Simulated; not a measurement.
Least gaps of 7 solids at two levels of theory, each on its r2SCAN cell, computed with an electronic-structure code; one solid is withheld. Hybrids mostly run on coarser meshes. The set is drawn from solids with one anion, without Pb, Bi, Tl or Hg, whose band edges agree at both levels. (Simulation; spin polarisation is off.)

```csv
solid,HSE06 (eV),PBE0 (eV),"edges, HSE06"
CdIn2O4 (Fd-3m),2.53,3.21,L → Γ
SrTiO3 (Pm-3m),3.32,4.07,R → Γ
TiO2 (anatase),3.64,4.38,Γ–X (0.88) → Γ
SrO (rocksalt),4.79,5.53,Γ → X
HfO2 (fluorite),5.41,6.16,X
MgO (rocksalt),6.54,7.28,Γ
```

Fit a straight line y = a x + b, with x the HSE06 gap and y the PBE0 gap.
n = 6, Σx = 26.230, Σy = 30.630, Σx² = 125.657, Σxy = 145.002. Then a = (nΣxy − ΣxΣy)/(nΣx² − (Σx)²) = 1.010 and b = (Σy − aΣx)/n = +0.689 eV. The standard error of a is 0.007, and the residuals are CdIn2O4 -0.03, SrTiO3 +0.03, TiO2 +0.01, SrO 0.00, HfO2 +0.01, MgO -0.01 eV.

ZrO2 (fluorite) has an HSE06 gap of 4.98 eV. Predict its PBE0 gap.
1.010 × 4.98 + (0.689) = 5.72 eV; the run gives 5.73 eV. The miss, +0.01 eV, is within the scatter of the fitted rows (largest residual 0.03 eV).

Is the correction a rigid shift, or does it grow with the gap?
The slope, 1.010 ± 0.007, can't be told from one, so these rows are served by a rigid shift of +0.73 eV. The row-by-row corrections run from +0.68 to +0.75 eV.

Spin-orbit coupling is left out, which matters wherever the heavy atoms make up the band edges.

Where an edge lies off the special points, it is a point of the mesh or the k point where a search put PBE's edge or least direct gap, reused for the other functionals, whose own edges may lie a little apart.

The meshes of the hybrids are coarse, so their gaps aren't converged to the digits shown.

Time and hardware: 42 timed runs behind this (inputs of 2 to 14 atoms) took 0.32 s to 5.1 min of wall time each (median 6.6 s), on 4 to 8 threads of various AMD EPYC, Arm Neoverse and Intel Xeon processors. For example: PBE band structure (7 runs), 0.32 to 12 s each; PBE relaxation (7 runs), 1.7 to 17 s each; r2SCAN relaxation (7 runs), 1.6 to 30 s each; HSE06 single point (7 runs), 6.8 s to 4.9 min each; PBE0 single point (7 runs), 6.5 s to 5.1 min each. Each time covers all that its run computed. The hosts were shared with other jobs. The program was a development build.
